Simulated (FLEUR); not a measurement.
# MnCo under changes of volume

One of the cells (11.618 Å³/atom); the others are scaled copies at fixed shape and fractional positions:

```
Co Mn
1.0
     2.85360    0.00000    0.00000
     0.00000    2.85360    0.00000
     0.00000    0.00000    2.85360
Co Mn
1 1
Cartesian
  1.4268 1.4268 1.4268
  0.0000 0.0000 0.0000
```

The cell comes from a database or a generator and needn't be the stable form of this composition.

| Property | Result |
| --- | --- |
| Program | FLEUR MaX-R8.1 (later development tree) |
| Functional | r2SCAN |
| Potentials or basis | all-electron |
| Basis | FLAPW |
| Kmax | 4.67 1/bohr |
| k mesh | 9 × 9 × 9 |
| Occupations | fermi-dirac, width 0.05 eV |
| Spin | collinear spin, ferromagnetic start |
| Starting moments | [2.0, 4.001] μB |

```tsv
volume (Å³/atom)	energy over the lowest point (meV/atom)	moment (μB per cell)
10.921	?	?
11.154	4.86	4.04
11.618	0.00	4.05
12.083	17.45	4.07
12.316	32.90	4.08
```

Question: What does the run at 10.921 Å³/atom give?

Answer: Energy over the lowest point 17.63 meV/atom; moment 4.03 μB per cell.

Worked out: A Birch-Murnaghan fit of order 2 (a polynomial in V^(-2/3)) to the other rows has its minimum at 11.47 Å³/atom with B0 = V·E''(V) = 199 GPa. It gives 17.02 meV/atom at 10.921 Å³/atom, against the run's 17.63. A straight line through the other rows of the moment, of slope 0.035 μB per Å³/atom, extrapolates to 4.03 μB, against the run's 4.03.

Energies are extrapolated to zero smearing.

Caveats: the meta-GGA is that of a development version, with a GGA for the radial functions and cores and without core tails.

Timing: 5 timed runs behind this (r2SCAN equation of state; inputs of 2 atoms) needed 95 s to 3.3 min of wall time each (median 1.9 min), on one thread of Arm Neoverse V2. Launch command: `inpgen -f crystal.txt -profile fastHighL; fleur_MPI`. The hosts were shared, so the times are rough.
